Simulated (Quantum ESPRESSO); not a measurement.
Write the native input for Quantum ESPRESSO 7.5 that does the following.

- Task: single point
- Functional: PBE
- Potentials or basis: SSSP 1.3 efficiency PBE
- Cutoff: 748 eV
- Density cutoff: 5987 eV
- k mesh: 10 × 10 × 7
- Occupations: fermi-dirac, width 0.05 eV
- Spin: no spin polarisation
- Mixing beta: 0.5
- Most SCF iterations: 120
- SCF threshold: 4e-10 Ry

TiSi:

```
CELL_PARAMETERS angstrom
1.81618 -2.11762 0.00000
1.81618 2.11762 0.00000
0.00000 0.00000 3.80393
ATOMIC_POSITIONS crystal
Ti 0.49956 0.50879 0.99349
Si 0.00715 0.00415 0.48948
```

The cell comes from a database or a generator and needn't be the stable form of this composition.

The cell isn't the ideal one: atoms moved at random, drawn with an rms of 0.05 Å.

One way to write it, as run:

pw.in

```
&CONTROL
  calculation = 'scf'
  prefix = 'pwscf'
  outdir = './tmp'
  pseudo_dir = './pseudo'
  tprnfor = .true.
  tstress = .true.
  disk_io = 'nowf'
/
&SYSTEM
  ibrav = 0
  nat = 2
  ntyp = 2
  ecutwfc = 55
  ecutrho = 440
  nbnd = 14
  occupations = 'smearing'
  smearing = 'fd'
  degauss = 0.00367493
/
&ELECTRONS
  conv_thr = 4d-10
  electron_maxstep = 120
  mixing_beta = 0.5
/
ATOMIC_SPECIES
Ti    47.8670 ti_pbe_v1.4.uspp.F.UPF
Si    28.0850 Si.pbe-n-rrkjus_psl.1.0.0.UPF
CELL_PARAMETERS angstrom
   1.8161780000   -2.1176240000    0.0000000000
   1.8161780000    2.1176240000    0.0000000000
   0.0000000000    0.0000000000    3.8039340000
ATOMIC_POSITIONS crystal
Ti     0.4995610000    0.5087900000   -0.0065090000
Si     0.0071510000    0.0041520000    0.4894810000
K_POINTS automatic
10 10 7 0 0 0
```

Potentials or basis: SSSP 1.3 efficiency PBE.

The run is started by

```sh
$ OMP_NUM_THREADS=1 pw.x -in pw.in > pw.out
```

Results of the run:

```yaml
Pressure: 0.1 GPa
Largest_force: 0.136 eV/Å
Band_gap_on_the_k_mesh: none (metal or under the smearing width)
```

Wall time 92 s on 1 thread of Arm Neoverse V1, on a shared host, peak memory 0.23 GiB.
